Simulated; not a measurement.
# VO2: relaxation and properties, part 3 of 4

This session takes VO2 and sets out to find the equilibrium cell and see whether it has a gap, which orbitals make up the states near it and how charge is shared.

DFT PBE, scalar-relativistic, plane waves, PAW.

## (5) Changing settings: mp_grid.grid [3, 3, 4], eigensolver.kind davidson, lower_state_search standard

Input file input.yaml:

```yaml
crystal:
  lattice:
    - [4.5837936911, 0.0, 0.0]
    - [0.0, 4.5832365969, 0.0]
    - [0.0, 0.0, 2.8383716473]
  atoms:
    - { symbol: V, position: [0.0, 0.0, 0.5], spin: 0.92 }
    - { symbol: V, position: [0.5, 0.5, 0.0], spin: 0.92 }
    - { symbol: O, position: [0.3000396724, 0.2999427323, 0.5] }
    - { symbol: O, position: [0.6999603276, 0.7000572677, 0.5] }
    - { symbol: O, position: [0.1999603276, 0.7999427323, 0.0] }
    - { symbol: O, position: [0.8000396724, 0.2000572677, 0.0] }
basis:
  ecutwfc: 420
kpoints:
  mp_grid: { grid: [3, 3, 4] }
hamiltonian:
  xc: pbe
scf:
  occupations: { method: gaussian, width: 0.1 }
  eigensolver: { kind: davidson }
  lower_state_search: standard
output:
  forces: true
  eigenvalues: true
  stress: true
magnetization:
  spin_polarized: true
```

Launch:

```sh
dft run input.yaml --threads 1 --pin off --max-ram 2560MiB --backend cpu --events-out ev --progress --plain --runs-dir out
```

Output:

```text
Warning: RAYON_NUM_THREADS=1 ignored (pool sized by the plan → 1); use --threads N
Engine: dft, aarch64-unknown-linux-gnu
Pseudopotentials: kind: paw
Pseudopotential: V, paw, valence charge 13, recommended cutoff 420 eV (normal), V.paw
Pseudopotential: O, paw, valence charge 6, recommended cutoff 420 eV (normal), O.paw
Functional definition: PBE
  parameter kappa = 0.804
  parameter beta = 0.06672455060314922
  exchange = pbe_x(kappa = kappa, mu = beta*pi^2/3)
  correlation = pbe_c(beta = beta)
Crystal: 6 atoms, lattice volume = 59.630 Å³
Basis set: ecut = 420 eV, 1145 PW (Γ), exchange–correlation on 64×64×40 points (8 copies of the dense FFT grid, shifted against one another)
Bands: 32, of which v1, the nominal top of the filled ones, is band 25 counted from 1 (24 counted from 0)
Symmetry: 8 space group operations
Space group: Pnnm (ITA 58), of the structure as read, at distance tolerance 3.9e-5 Å
Magnetic group: BNS 58.393 (UNI 491), of the structure as read, at distance tolerance 3.9e-5 Å
k-points: 12 of 36
Non-local potential: V, projectors of the file, l = 0: 3, l = 1: 2, l = 2: 3, l = 3: 1
Non-local potential: O, projectors of the file, l = 0: 2, l = 1: 2, l = 2: 1
PAW form: soft (Blöchl's): semilocal exchange-correlation on the pseudo side does not see the compensation charge
PAW one-centre angular grid: V, 590 points (default); XC on 64 Gauss nodes
PAW one-centre angular grid: O, 110 points (default); XC on 64 Gauss nodes
Initial density: superposition of atomic densities (chi_scale 0.1, normalization cell, long waves kept (reshape's long-wave potential 0.00 eV rms))
Starting moments: Σ|m| = 1.84 μB on 2 of 6 sites
Initial wavefunctions: pseudopotential atomic-orbital guess
Functional: x = pbe(κ = 0.804, μ = 0.2195149727645171), c = pbe(β = 0.06672455060314922)
iter 1 solved again at ethr=2.92e-3 eV; its pass at ethr=1.00e-1 eV (dr2=1.46e0 eV) is discarded
SCF iter   1: F=—  HF=-8099.283845 eV  |F-HF|=—  |Δ(HF+E_count)|=         —  Δρ=3.02e-2 (↑2.48e-2 ↓3.02e-2)  dr2=1.44e0  dr2_m=5.92e-2  M=1.701 μB ∫|m|=1.963 μB  β_m=0.30  ethr=2.92e-3  ⟨swp⟩=3.0  Hψ=3730  notcnv=0
Mixer restart at iter 1: flushing history
preconditioner: auto → Resta (q_TF=auto, 2.649 Å⁻¹)  ε∞=9.4  [insulator: Δε(μ)=0.142 eV  Ē_g=9.702 eV  σ=0.100 eV  W_gap=0.68  n_scr=18 (ndim 8)  ℏωp=28.0 eV  f_vac=0.000  D(μ)=2.55/eV (n_scr^D=22)  ε∞_Penn≈9.4]
spin=Collinear: Resta preconditioning applied to the charge; magnetization (m = ρ↑ − ρ↓) channel mixes plain (no charge-response kernel on spin).
SCF iter   2: F=—  HF=-8098.736311 eV  |F-HF|=—  |Δ(HF+E_count)|=   5.48e-1  Δρ=2.07e-2 (↑2.07e-2 ↓2.07e-2)  dr2=7.81e-1  dr2_m=4.09e-2  M=1.730 μB ∫|m|=2.040 μB  β_m=0.57  ethr=2.89e-3  ⟨swp⟩=2.0  Hψ=1536  notcnv=0
preconditioner: auto → Kerker (q_TF=auto, 2.649 Å⁻¹)  [metal: Δε(μ)=0.083 eV  Ē_g=9.507 eV  σ=0.100 eV  W_gap=0.43  n_scr=18 (ndim 8)  ℏωp=28.0 eV  f_vac=0.000  D(μ)=2.77/eV (n_scr^D=22)]
spin=Collinear: Kerker preconditioning applied to the charge; magnetization (m = ρ↑ − ρ↓) channel mixes plain (no charge-response kernel on spin).
SCF iter   3: F=—  HF=-8098.761883 eV  |F-HF|=—  |Δ(HF+E_count)|=   2.56e-2  Δρ=9.74e-3 (↑9.74e-3 ↓7.70e-3)  dr2=2.05e-1  dr2_m=1.00e-2  M=1.819 μB ∫|m|=2.211 μB  β_m=0.74  ethr=1.56e-3  ⟨swp⟩=3.0  Hψ=1675  notcnv=0
SCF iter   4: F=—  HF=-8098.727669 eV  |F-HF|=—  |Δ(HF+E_count)|=   3.42e-2  Δρ=5.60e-3 (↑3.66e-3 ↓5.60e-3)  dr2=3.29e-2  dr2_m=2.90e-3  M=1.945 μB ∫|m|=2.394 μB  β_m=0.87  ethr=4.09e-4  ⟨swp⟩=4.2  Hψ=1955  notcnv=0  defer=4
SCF iter   5: F=—  HF=-8098.758159 eV  |F-HF|=—  |Δ(HF+E_count)|=   3.05e-2  Δρ=1.98e-3 (↑1.74e-3 ↓1.98e-3)  dr2=6.16e-3  dr2_m=8.01e-5  M=1.979 μB ∫|m|=2.445 μB  β_m=0.94  ethr=6.59e-5  ⟨swp⟩=3.4  Hψ=1925  notcnv=0
SCF iter   6: F=—  HF=-8098.761135 eV  |F-HF|=—  |Δ(HF+E_count)|=   2.98e-3  Δρ=1.10e-3 (↑1.10e-3 ↓5.81e-4)  dr2=1.61e-3  dr2_m=6.25e-5  M=1.983 μB ∫|m|=2.454 μB  β_m=0.96  ethr=1.23e-5  ⟨swp⟩=4.5  Hψ=2044  notcnv=0
SCF iter   7: F=—  HF=-8098.761639 eV  |F-HF|=—  |Δ(HF+E_count)|=   5.04e-4  Δρ=3.46e-4 (↑3.46e-4 ↓3.46e-4)  dr2=2.82e-4  dr2_m=9.95e-7  M=1.984 μB ∫|m|=2.456 μB  β_m=0.98  ethr=3.21e-6  ⟨swp⟩=3.8  Hψ=1520  notcnv=0
iter 8 solved again at ethr=1.96e-8 eV; its pass at ethr=5.64e-7 eV (dr2=9.78e-6 eV) is discarded
SCF iter   8: F=—  HF=-8098.761698 eV  |F-HF|=—  |Δ(HF+E_count)|=   5.91e-5  Δρ=1.09e-4 (↑1.09e-4 ↓8.43e-5)  dr2=9.79e-6  dr2_m=3.08e-6  M=1.984 μB ∫|m|=2.455 μB  β_m=0.99  ethr=1.96e-8  ⟨swp⟩=2.8  Hψ=3093  notcnv=0
SCF iter   9: F=—  HF=-8098.761571 eV  |F-HF|=—  |Δ(HF+E_count)|=   1.27e-4  Δρ=2.58e-5 (↑2.40e-5 ↓2.58e-5)  dr2=8.14e-7  dr2_m=6.54e-8  M=1.983 μB ∫|m|=2.454 μB  β_m=0.94  ethr=1.96e-8  ⟨swp⟩=3.1  Hψ=1688  notcnv=0
SCF iter  10: F=—  HF=-8098.761571 eV  |F-HF|=—  |Δ(HF+E_count)|=   7.28e-9  Δρ=1.13e-5 (↑7.87e-6 ↓1.13e-5)  dr2=1.88e-7  dr2_m=8.38e-9  M=1.983 μB ∫|m|=2.454 μB  β_m=0.97  ethr=1.63e-9  ⟨swp⟩=3.3  Hψ=1757  notcnv=0
SCF iter  11: F=—  HF=-8098.761571 eV  |F-HF|=—  |Δ(HF+E_count)|=   2.02e-8  Δρ=2.96e-6 (↑2.96e-6 ↓2.44e-6)  dr2=1.39e-8  dr2_m=1.17e-10  M=1.983 μB ∫|m|=2.454 μB  β_m=0.99  ethr=3.76e-10  ⟨swp⟩=4.0  Hψ=1743  notcnv=0
SCF iter  12: F=-8098.761571 eV  HF=-8098.761571 eV  |F-HF|=2.32e-9  |Δ(HF+E_count)|=   2.58e-9  Δρ=1.15e-6 (↑1.15e-6 ↓9.99e-7)  dr2=2.61e-9  dr2_m=8.66e-12  M=1.983 μB ∫|m|=2.454 μB  ethr=2.77e-11  ⟨swp⟩=3.7  Hψ=1560  notcnv=0
SCF 1 converged in 12 iterations: F = -8098.761571 eV  dr2 = 2.61e-9
  Residual-converged pass: ⟨swp⟩=2.0  Hψ=1336  notcnv=0  max |occ|·‖R‖ = 5.5e-6 eV (tolerance 6.7e-6 eV)  dr2=2.24e-9  dr2_m=9.09e-12  dr2_onsite=2.32e-10  max |Δocc| = 1.2e-9
SCF converged after 12 iterations
Magnetization: 1.9834 μB (25.9917 up, 24.0083 down)
Absolute magnetization: 2.4539 μB (∫|ρ↑−ρ↓|, with the PAW one-centre terms)
Spin contamination: 0.0426 ħ² per cell (⟨S²⟩ above its minimum at these occupations)
Per-site moments (μB) at R_I (Å): [(0.834156281073244, 0.792915259643779), (0.8341562810732441, 0.792915259643779), (-0.0523434156842924, 0.792915259643779), (-0.05234341568429246, 0.792915259643779), (-0.05234341568429256, 0.792915259643779), (-0.052343415684292474, 0.7929152596437791)]
Free energy (F): -8098.761571 eV
Harris-Foulkes:  -8098.761571 eV  (|F-HF|=2.32e-9)
Internal energy: -8098.743007 eV  (E = F + TS)
E sigma→0 (E₀):  -8098.752289 eV
Entropy (-TS):   -0.018564 eV (-3.094 meV/atom)
Fermi energy:    10.919870 eV
--- Per-component energies (eV) ---
  E_band       = -451.484092
  E_kinetic    = 1369.129851
  E_local      = -3589.437357  (includes V_loc(G=0)·N_el)
  E_nonlocal   = 91.938628
  E_hartree    = 1455.283583
  E_xc         = -555.171282
  E_vxc        = -706.237821  (∫ρ·V_xc dr)
  E_paw        = -2851.397967  (= ΣΔE_a)
  E_vpaw       = -527.456244  (= ΣTr[D̂ρ^β])
  E_aug_tail   = 0.010387  (compensation charges beyond the density's cutoff)
  E_ewald      = -4019.098851
  E_smearing   = -0.018564  (= −TS)
  E_closure    = -0.000000  (closes the sum)
  Σ components = -8098.761571   (vs F -8098.761571, Δ=0.00e0)
--- Forces (eV/Å), atoms counted from 1 ---
  atom   1  V      0.00000000     0.00000000     0.00000000
  atom   2  V      0.00000000     0.00000000     0.00000000
  atom   3  O      0.01168806     0.01200262     0.00000000
  atom   4  O     -0.01168806    -0.01200262     0.00000000
  atom   5  O     -0.01168806     0.01200262     0.00000000
  atom   6  O      0.01168806    -0.01200262     0.00000000
  max |Σ_I F_I| component: 5.20e-18 eV/Å
--- Stress (GPa, compression-positive) ---
       -0.356444       0.000000       0.000000
        0.000000      -0.351110       0.000000
        0.000000       0.000000       0.810304
  P = ⅓ Tr σ = 0.0342 GPa (0.342 kbar)
--- Band table (eV; the first three rows and the last of 24) ---
  k-point 0 ↑: bands = ["-55.2114", "-55.2029", "-29.0385", "-29.0385", "-28.9559", "-28.9559", "-28.9528", "-28.9341", "-9.1394", "-7.7153", "-7.2335", "-7.2333", "3.1101", "3.7131", "4.1272", "5.5058", "5.5059", "6.4528", "6.4538", "7.4547", "8.8039", "8.9262", "8.9265", "9.3179", "9.8306", "10.0523", "10.5318", "10.5320", "10.6184", "12.6192", "12.7349", "14.8929"]
  k-point 1 ↑: bands = ["-55.1933", "-55.1872", "-29.1237", "-29.1114", "-29.0044", "-29.0044", "-28.9408", "-28.9408", "-8.5505", "-7.4733", "-7.3998", "-7.3996", "3.9498", "4.2968", "4.8859", "4.9179", "4.9184", "5.7936", "6.6756", "7.3588", "7.3588", "7.5945", "7.5947", "9.0178", "10.3141", "10.6153", "10.9672", "11.3867", "11.3869", "12.3052", "13.3158", "14.4169"]
  k-point 2 ↑: bands = ["-55.1733", "-55.1733", "-29.2875", "-29.2875", "-28.9710", "-28.9710", "-28.9246", "-28.9246", "-7.5752", "-7.5752", "-7.5706", "-7.5706", "4.4998", "4.4998", "5.2813", "5.2813", "5.3837", "5.3837", "6.0344", "6.0344", "6.8868", "6.8868", "7.7216", "7.7216", "11.2289", "11.2289", "11.4017", "11.4017", "11.8762", "11.8762", "13.7788", "13.7788"]
  k-point 11 ↓: bands = ["-54.0631", "-54.0631", "-28.2395", "-28.2375", "-27.8842", "-27.8816", "-27.8095", "-27.8092", "-7.8896", "-7.7104", "-7.5382", "-7.3479", "4.1073", "4.5719", "4.6179", "4.8557", "5.2753", "6.0969", "6.1625", "6.4736", "7.7119", "7.8856", "8.1599", "8.4284", "11.3523", "11.9771", "12.2713", "12.6328", "12.6610", "12.9433", "13.9355", "14.8788"]
```

It took 5.9 s on 1 thread of Arm Neoverse V1, shared host; peak memory 0.32 GiB.

| run | ending | energy change | pressure (GPa) | gap (eV) | abs. moment (μB) | force (eV/Å) | cycles | time |
| --- | --- | --- | --- | --- | --- | --- | --- | --- |
| step 4 | converged | 0 | 0.0 | 0.00 | 2.43 | 0.00 | - | 3.8 min |
| variant | converged | -0.4 meV/atom | 0.0 | 0.00 | 2.45 | 0.02 | 12 | 5.9 s |

Changing the k-point mesh, solver and search for lower states hardly moves the energy: -0.4 meV/atom.

(Part 3 of 4 ends here.)
